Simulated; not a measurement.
# LiTiTe2: atomic charges with PBEsol+U

The system is LiTiTe2.

```
Te Ti Li
1.0
     4.00215    0.00000    0.00000
    -2.00107    3.46596    0.00000
     0.00000    0.00000    6.87855
Te Ti Li
2 1 1
Direct
  0.66667 0.33333 0.76136
  0.33333 0.66667 0.23864
  0.00000 0.00000 0.00000
  0.00000 0.00000 0.50000
```

The cell comes from a database or a generator and needn't be the stable form of this composition.

* Program: an electronic-structure code
* Task: atomic charges
* Functional: PBEsol
* Potentials or basis: all-electron LAPW, scalar-relativistic
* Cutoff: 230 eV (chosen from the basis error)
* Basis error allowed: 0.001 eV/atom
* Occupations: fermi-dirac, width 0.01 eV
* Spin: no spin polarisation
* Hubbard terms: Ti d U = 8 eV
* Start of the occupations: auto
* Double counting: amf
* Hubbard projectors: ortho-atomic
* Scf n extra bands: 1

```yaml
Pressure: 1.7 GPa
Largest_force: 0.463 eV/Å
Band_gap_on_the_k_mesh: none (metal or under the smearing width)
Loewdin_charges: Te -0.47; Ti +0.56; Li +0.60 e
```

Forces on the atoms (eV/Å):
```
Te   0.000  0.000 -0.463
Te   0.000  0.000  0.463
Ti   0.000  0.000  0.000
Li   0.000  0.000  0.000
```

Stress tensor (GPa, compression positive):
```
 2.74  0.00  0.00
 0.00  2.74  0.00
 0.00  0.00 -0.50
```

Levels at points of the mesh, in eV from the Fermi level:
| k point | band 30 | band 31 | band 32 | band 33 |
| --- | --- | --- | --- | --- |
| (0.00, 0.00, 0.00) | 0.41 | 0.90 | 0.90 | 3.90 |
| (0.00, 0.00, -0.50) | -0.47 | 0.80 | 0.80 | 3.81 |
| (0.00, -0.50, 0.00) | -0.93 | -0.75 | -0.61 | 3.28 |
| (0.00, -0.50, -0.50) | -0.77 | -0.76 | -0.52 | 3.28 |

It took 8.2 min on 2 threads of AMD EPYC (Zen 3), with other jobs on the host, peak memory 0.6 GiB.

Caveat: the atomic charges don't sum to the cell's charge; the magnetic or orbital state may not be the lowest; U is the effective U less J, on atomic orbitals that reach past the spheres; U without spin polarisation on a metal has little footing; the U is typed as a test and isn't derived for this compound. The run has no spin-orbit coupling, so splittings on Te are missing.
